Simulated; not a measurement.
O interstitial in AlGaN$_{2}$

Level of theory: DFT PBE, scalar-relativistic, plane waves, PAW. (420 eV cutoff, 2×2×2 k-mesh, shifted by half a step, Gaussian smearing of 0.01 eV, collinear spin in charge -1 alone)

Host crystal, relaxed:

```
CELL_PARAMETERS angstrom
3.17222 0.00000 0.00000
-1.58611 2.74722 0.00000
0.00000 0.00000 5.14278
ATOMIC_POSITIONS crystal
Al 0.00000 0.00000 0.99930
Ga 0.66667 0.33333 0.49727
N 0.66667 0.33333 0.11166
N 0.00000 0.00000 0.62817
```

Supercell of 36 atoms, rows in host cell vectors: 1 -1 -1; -2 -1 -1; 1 2 -1. Atoms relax at the host's cell from a start displaced at random by 0.06 Å near the defect, so other minima may exist. The cell is small, so energies carry finite-size errors of tenths of an eV. The host's Kohn–Sham gap is 2.69 eV. Atoms are taken from and returned to the elements' standard states. Charged cells are corrected for image charges with the computed static dielectric tensor (mean 9.7) and aligned with the host's potential at far atoms (alignment terms reach 0.88 eV). No band-filling term is added, and the Fermi level counts from the host's valence band top.

Defect: O interstitial set at (0.312, 0.625, 0.292) of the host cell. In charges 0, -1, -2 some atom moved by up to 1.6 Å, so the relaxed defect can differ in kind from the start. Before relaxation its nearest neighbours are 2 N at 2.00 Å, 2 Ga at 2.07 Å, 1 N at 2.15 Å, 1 Ga at 2.21 Å, 1 Al at 2.28 Å.

```json
{"charge": "0", "E_f at the valence band top (eV)": "1.37", "over the neutral state (eV)": "0.00", "moment (μB)": "0.00", "largest move (Å)": "1.43", "atoms near the site": "1 N at 1.48 Å, 1 Al at 1.74 Å, 1 Al at 1.88 Å"}
{"charge": "-1", "E_f at the valence band top (eV)": "5.33", "over the neutral state (eV)": "3.96", "moment (μB)": "0.50", "largest move (Å)": "1.46", "atoms near the site": "1 N at 1.48 Å, 1 Al at 1.76 Å, 1 Al at 1.90 Å"}
{"charge": "-2", "E_f at the valence band top (eV)": "9.60", "over the neutral state (eV)": "8.23", "moment (μB)": "0.00", "largest move (Å)": "1.63", "atoms near the site": "1 N at 1.48 Å, 1 Al at 1.82 Å, 1 Al at 1.92 Å"}
```

Among the charges computed the stable one is 0 at the valence band top and stays so across the gap. In charge -1, -2 the extra carrier would gain by moving to a band edge of the host, so it isn't bound in the gap. In charge -1 the cell has partly filled bands: a level of the defect may be part filled, the carrier may sit in the host's bands, or levels may cross between the k points, so transitions that involve it are doubtful. Other sites of the defect weren't tried. Fractional moments come from partly filled bands of the small cell.

Run times: 8 of the runs behind this needed 1.9 s to 4.5 min of wall time each (median 33 s), on 1 to 4 threads of Arm Neoverse V1 or Arm Neoverse V2 (where recorded). Of these: PBE single point (36 atoms), 8.2 s on 4 threads; PBE relaxation (3 runs, 37 atoms), 3.1 to 4.5 min each on 4 threads. Launch command of the longest: `dft run input.yaml --threads 4 --pin off --max-ram 10240MiB --backend cpu --events-out ev --progress --plain --runs-dir out`. The times give a sense of scale, and aren't a controlled comparison. Some machines were shared, so the times are rough. The program was a development build.
